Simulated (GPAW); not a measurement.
MgSi:

```
CELL_PARAMETERS angstrom
4.44475 0.00000 0.00000
0.00000 3.61767 0.00000
-1.83150 0.00000 4.79113
ATOMIC_POSITIONS crystal
Si 0.87654 0.75000 0.84686
Si 0.12346 0.25000 0.15314
Mg 0.34058 0.25000 0.71652
Mg 0.65942 0.75000 0.28348
```

The cell comes from a database or a generator and needn't be the stable form of this composition.

```yaml
Program: GPAW 26.7.0
Task: single point
Functional: PBEsol
Potentials_or_basis: PAW data sets generated in the run's folder for this functional
Cutoff: 800 eV
Basis: pw
k_mesh: 7 × 7 × 6
Occupations: fermi-dirac, width 0.05 eV
Spin: no spin polarisation
```

On this cell: pressure -1.1 GPa; largest force 0.074 eV/Å; band gap on the k mesh none (metal or under the smearing width).

The same run follows on a disturbed copy (atoms moved at random, drawn with an rms of 0.05 Å):

```
Si Mg
1.0
     4.44475    0.00000    0.00000
     0.00000    3.61767    0.00000
    -1.83150    0.00000    4.79113
Si Mg
2 2
Direct
  0.88188 0.75358 0.85299
  0.13554 0.25757 0.16041
  0.34768 0.25676 0.70816
  0.66596 0.74104 0.28473
```

What changes?

The energy (extrapolated to zero smearing) moves by +6.1 meV/atom; pressure -1.0 GPa; largest force 0.459 eV/Å; band gap on the k mesh none (metal or under the smearing width).

Forces on the atoms (eV/Å):
```
Si   0.237  0.125  0.004
Si  -0.102 -0.174 -0.412
Mg  -0.209 -0.033  0.372
Mg   0.074  0.081  0.036
```

Stress tensor (GPa, compression positive):
```
-0.88 -0.01 -0.71
-0.01 -1.59 -0.22
-0.71 -0.22 -0.66
```

Time and hardware: two timed runs behind this (PBEsol single point; inputs of 4 atoms) took 3.9 min of wall time each, on one thread of Arm Neoverse V2. The hosts were shared with other jobs, which can slow a run.
